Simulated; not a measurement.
# Equation of state of BeI2 and its gap

A database entry relaxed whole under r2SCAN (Ibam):

```
Be I
1.0
    -3.14485    5.86056    3.04185
     3.14485   -5.86056    3.04185
     3.14485    5.86056   -3.04185
Be I
2 4
Direct
  0.25000 0.25000 0.00000
  0.75000 0.75000 0.00000
  0.11403 0.21223 0.32626
  0.88597 0.78777 0.67374
  0.38597 0.71223 0.09821
  0.61403 0.28777 0.90179
```

The cell was scaled uniformly, its shape held, and the atoms relaxed at each volume with plane-wave PAW DFT (r2SCAN, 500 eV, 6×6×6 Γ-centred mesh, fermi-dirac occupations of width 0.020 eV; no spin, no spin-orbit coupling). One row is withheld.

```
volume (Å³/atom)  energy over the lowest (meV/atom)  pressure (GPa)  gap over mesh and path (eV)
          35.133                                3.3            0.49                         4.33
          35.880                                1.4            0.31                         4.36
          36.628                                0.4            0.16                         4.39
          37.375                                0.0            0.01                         4.42
          38.123                                0.3           -0.10                         4.44
          38.870                                  ?               ?                            ?
          39.618                                2.3           -0.31                         4.50
```

Question: Fit the pressures of the other rows to the third-order Birch-Murnaghan form.

Answer: With f = [(V₀/V)^(2/3) − 1]/2 and P = 3B₀f(1 + 2f)^(5/2)[1 + 3(B₀′ − 4)f/2], least squares gives V₀ = 37.47 Å³ an atom, B₀ = 6.39 GPa and B₀′ = 5.6; the rows miss the fit by less than 0.01 GPa. The slope of the energies differs from these pressures by less than 0.05 GPa.

Question: How does the gap move with volume?

Answer: A parabola in ln(V/V₀) through the other rows has the slope dE_g/d ln V = +1.4 eV at V₀, so by B₀ the gap moves by -215 meV a GPa at this fixed shape: it narrows under pressure.

Question: What does the withheld row hold?

Answer: The fit gives -0.21 GPa at 38.870 Å³; the run gave -0.22 GPa and 1.0 meV an atom. Its gap is 4.47 eV, against 4.47 eV from the parabola.

Caveats: the shape of the cell was held, so B₀ is an upper bound where the axes differ in stiffness; 0 K, fixed nuclei; the symmetry was kept, and this need not be the phase that is stable at 0 K; one mesh for all volumes; the slope of the gap can be off by tens of per cent, more where shallow d levels or spin-orbit coupling act on the edges; no spin-orbit coupling, which narrows gaps of heavier elements; no dispersion correction, so weakly bound layers stand too far apart; pressure is positive in compression.

Time and hardware: 8 timed runs behind this (inputs of 6 atoms) took 25 to 56 s of wall time each (median 41 s), on 2 threads of AMD EPYC 9R45 (Zen 5). Launch command: `dft run input.yaml --threads 2 --pin off --max-ram 5632MiB --backend cpu --events-out ev --progress --plain --runs-dir out`. The hosts were shared with other jobs. The program was a development build.
